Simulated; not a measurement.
Crystal: CdTe.

```xyz
4
Lattice="4.6333 0.0000 0.0000 -2.3166 4.0125 0.0000 0.0000 0.0000 7.6024" Properties=species:S:1:pos:R:3 pbc="T T T"
Te    2.3166    1.3375    6.6494
Te    0.0000    2.6750    2.8481
Cd    2.3166    1.3375    3.8040
Cd    0.0000    2.6750    0.0028
```

Measurements of this composition are mostly on another form, of space group No. 216.

Base run:

| Item | Value |
| --- | --- |
| Program | unnamed code |
| Functional | r2SCAN |
| Potentials or basis | all-electron LAPW, scalar-relativistic |
| Cutoff | 226 eV (chosen from the basis error) |
| Basis error allowed | 0.002 eV/atom |
| k mesh | 7 × 7 × 4 |
| Occupations | fermi-dirac, width 0.05 eV |
| Spin | no spin polarisation |

Its results: band gap on the k mesh 1.21 eV, direct; pressure -0.1 GPa.

The run is repeated on the same cell with these changes: functional from r2SCAN to LDA. What comes out?

Band gap on the k mesh 0.43 eV, direct; pressure -2.7 GPa.

r2SCAN gives the wider gap, since meta-GGAs in the generalised Kohn-Sham scheme recover part of the derivative discontinuity.

Caveats: spin-orbit coupling is left out, which moves the levels of the heavy elements.

Wall times with 4 atoms in the input: LDA band structure, 48 s; r2SCAN band structure, 55 s. They ran on 2 threads of Arm Neoverse V1. Launch command: `dft run input.yaml --threads 2 --pin off --max-ram 6144MiB --backend cpu --events-out ev --progress --plain --runs-dir out`. Each time covers all that its run computed. The hosts were shared, and the program was a development build.
